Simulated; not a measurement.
Here is a calculation.

input.yaml

```yaml
crystal:
  lattice:
    - [0.0, 2.731, 2.731]
    - [2.731, 0.0, 2.731]
    - [2.731, 2.731, 0.0]
  atoms:
    - { symbol: Ca, position: [0.01836, -0.007385, -0.010609] }
    - { symbol: F, position: [0.742994, 0.754325, 0.758069] }
    - { symbol: F, position: [0.252469, 0.239748, 0.241844] }
kpoints:
  mp_grid: { grid: [8, 8, 8] }
scf:
  occupations: { method: fermi_dirac, width: 0.05 }
hamiltonian:
  xc: pbesol
  pseudopotentials: { kind: all_electron, lapw: { basis_error: 0.001 } }
output:
  forces: true
  stress: true
  eigenvalues: true
  populations: true
```

Potentials or basis: all-electron LAPW, scalar-relativistic.

Run with:

```console
$ dft run input.yaml --threads 2 --pin off --max-ram 8192MiB --backend cpu --events-out ev --progress --plain --runs-dir out
```

Predict the band gap on the k mesh.

7.08 eV, indirect (least direct gap 7.34 eV).

Estimate the Loewdin charges.

Ca +1.73; F -0.76 e.

Forces on the atoms (eV/Å):
```
Ca   0.151 -0.139 -0.191
F   -0.367  0.022  0.057
F    0.216  0.117  0.135
```

 A k mesh can miss the band edges.

The PBEsol single point behind this (3 atoms in its input) took 43 s (wall time) on 2 threads of Arm Neoverse V2, with a peak memory of 0.63 GiB. The host was shared, and the program was a development build.
